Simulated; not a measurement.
**BW: do energies and stresses tell the same story?**

Theory: DFT PBE, scalar-relativistic, plane waves, PAW.

Settings: cutoff 420 eV, Γ-centred mesh 16×16×16 on the computed 8-atom cell, Gaussian smearing of 0.10 eV; no spin polarisation.

Relaxed cell: I4_1/amd, a = 3.142 Å, b = 3.142 Å, c = 16.988 Å, α = 90.00°, β = 90.00°, γ = 90.00°, 8 atoms in the primitive cell. Whether it is the stable form of this composition wasn't checked.

Energies at zero smearing and pressures from the stress tensor, at volumes with shape and atoms relaxed:
```tsv
V (Å³/atom)	E − E(first) (meV/atom)	P (GPa)
9.227	0.00	56.99
9.541	-93.96	39.22
9.856	-155.64	24.05
10.170	-189.75	11.08
10.485	-200.30	-0.01
10.799	-190.69	-9.49
11.114	-163.88	-17.57
11.533	-105.70	-26.51
```

Question: Check P = −dE/dV between neighbouring volumes, and get the bulk modulus from the pressures alone.

Answer: With 1 eV/Å³ = 160.2 GPa:
| middle V (Å³/atom) | −ΔE/ΔV (GPa) | mean P (GPa) |
| --- | --- | --- |
| 9.384 | 47.858 | 48.104 |
| 9.699 | 31.419 | 31.632 |
| 10.013 | 17.376 | 17.562 |
| 10.328 | 5.371 | 5.534 |
| 10.642 | -4.892 | -4.750 |
| 10.957 | -13.660 | -13.531 |
| 11.324 | -22.226 | -22.040 |

The two differ by 0.25 GPa at most. The mean of two end pressures misses the average over a step by about ΔV² P″/12, up to 0.23 GPa here; with that taken off 0.02 GPa remains. Around V = 10.485 Å³/atom, the two neighbours give B = −V ΔP/ΔV = 10.485 × 20.57 / 0.629 = 342.8 GPa, against B0 = 340.9 GPa from the Birch–Murnaghan fit of the energies.

Spin–orbit coupling is left out, which can shift energies with elements as heavy as these.

Cost: 9 runs of about 38 core-minutes in all, on Arm Neoverse V2 (shared hosts).